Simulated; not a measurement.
# LiH (Fm-3m): G0W0 against its settings

LiH (Fm-3m) from a database of computed structures, relaxed with r2SCAN; one-shot G0W0 without spin-orbit coupling. The values are computed, spin-unpolarised, and not measurements.

```
CELL_PARAMETERS angstrom
0.00000 2.00355 2.00355
2.00355 0.00000 2.00355
2.00355 2.00355 0.00000
ATOMIC_POSITIONS crystal
Li 0.00000 0.00000 0.00000
H 0.50000 0.50000 0.50000
```

Gaps are read over the mesh points alone. G0W0 values are finite-basis, finite-mesh values.
```tsv
start	potentials	frequency model	mesh	empty bands	screening cutoff (eV)	Kohn-Sham gap (eV)	G0W0 gap (eV)
PBE	PAW	contour deformation	8×8×8	48	120	2.98	4.79
PBE	PAW	contour deformation	8×8×8	119	220	2.98	4.89
PBE	PAW	contour deformation	8×8×8	218	300	2.98	4.91
HSE06	PAW	contour deformation	8×8×8	119	220	3.97	5.49
r2SCAN	PAW	contour deformation	8×8×8	119	220	3.63	5.34
PBE0	PAW	contour deformation	8×8×8	119	220	4.66	5.74
PBE	PAW	Godby-Needs pole	8×8×8	119	220	2.98	4.89
PBE	PAW	contour deformation	12×12×12	26	80	2.98	4.69
PBE	norm-conserving	contour deformation	8×8×8	119	220	2.98	4.88
```

G0W0 moves the gap on the mesh from 2.98 eV (PBE) to 4.91 eV (direct at X). Renormalisation factors Z lie between 0.68 and 0.80.

Raising bands and cutoff together moves the gap by +0.10 eV (120 to 220 eV), then +0.02 eV (220 to 300 eV); the last step is small, which bounds nothing strictly. Starting from HSE06 (3.97 eV against PBE's 2.98 eV) gives 5.49 eV, +0.60 eV from G0W0@PBE at the same screening cutoff. Starting from r2SCAN (3.63 eV against PBE's 2.98 eV) gives 5.34 eV, +0.45 eV from G0W0@PBE at the same screening cutoff. Starting from PBE0 (4.66 eV against PBE's 2.98 eV) gives 5.74 eV, +0.85 eV from G0W0@PBE at the same screening cutoff. The Godby-Needs plasmon pole differs from contour deformation by 0.00 eV. Norm-conserving potentials (wave cutoff 1034 eV against 420 eV) shift the quasiparticle gap by -0.01 eV and the PBE gap by 0.00 eV. r2SCAN runs take a wave cutoff of 500 eV.

Timing: 9 timed runs behind this (inputs of 2 atoms) needed 19 s to 6.9 min of wall time each (median 1.8 min), on one NVIDIA H100 GPU, with 2 threads of AMD EPYC 7R13 (Zen 3). The hosts were shared, and the program was a development build.
